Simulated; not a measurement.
HoHg, 2 atoms in the cell. Symmetry: Pm-3m, No. 221, cubic system. The conventional cell has a = 3.646 Å, b = 3.646 Å, c = 3.646 Å, α = 90.00°, β = 90.00°, γ = 90.00°. Hg (site symmetry m-3m) is surrounded by 8 Ho at 3.16 Å. Ho (site symmetry m-3m) is surrounded by 8 Hg at 3.16 Å. 

- Program: an electronic-structure code
- Task: single point
- Functional: PBE
- Potentials or basis: built-in PAW
- Cutoff: 420 eV (not typed: the program's choice for these potentials)
- k mesh: 6 × 6 × 6
- Occupations: fermi-dirac, width 0.05 eV
- Spin: collinear spin, ferromagnetic start
- Starting moments: [0.0, 1.0] μB
- Fixed moment: 1 μB

Potentials or basis: built-in PAW.

Run with:

```bash
$ dft run input.yaml --threads 2 --pin off --max-ram 5632MiB --backend cpu --events-out ev --progress --plain --runs-dir out
```

Hardware: 2 threads of Arm Neoverse V2 (shared host).

**Question.** Estimate the wall time of this run.

**Answer.** Run time: 4.4 s on 2 threads of Arm Neoverse V2 (shared host), peak memory 0.33 GiB. Counts: scf iterations 26, plane waves 949, k points 20, bands 26.
